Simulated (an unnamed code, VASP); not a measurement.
## HRh: VASP beside the unnamed code

```xyz
2
Lattice="0.0000 1.9990 1.9990 1.9990 0.0000 1.9990 1.9990 1.9990 0.0000" Properties=species:S:1:pos:R:3 pbc="T T T"
Rh    0.0000    0.0000    0.0000
H     1.9990    1.9990    1.9990
```

Change from the starting cell: volume scaled by 0.98.

Alike in both runs: task single point; functional PBE; k mesh 11 × 11 × 11; occupations fermi-dirac, width 0.05 eV; no spin polarisation.

```csv
,VASP,unnamed code
version,VASP 6.6.1,unnamed code
potentials or method,"VASP PAW PBE potentials, release 64 (Rh_pv, H)",unnamed-code PAW
plane-wave cutoff (eV),520,420
valence electrons in the cell,16,18
```

```csv
,VASP,unnamed code,unnamed code less VASP
gap on the k mesh at the Fermi level (eV),none,none,-
pressure (GPa),7.5,7.6,+0.06
```

A gap of «none» marks a metal or a gap that the smearing closes. The two sets of potentials don't hold the same shells in valence.

Cost of the runs:

- unnamed code: 0.54 s of wall time on 2 threads of an Arm Neoverse V1, started by `dft run input.yaml --threads 2 --pin off --max-ram 5120MiB --backend cpu --events-out ev --progress --plain --runs-dir out`.

Each time is that of a single run on a host shared with other jobs, which can slow it. A time includes anything else that the run computed. The unnamed code was a development build.
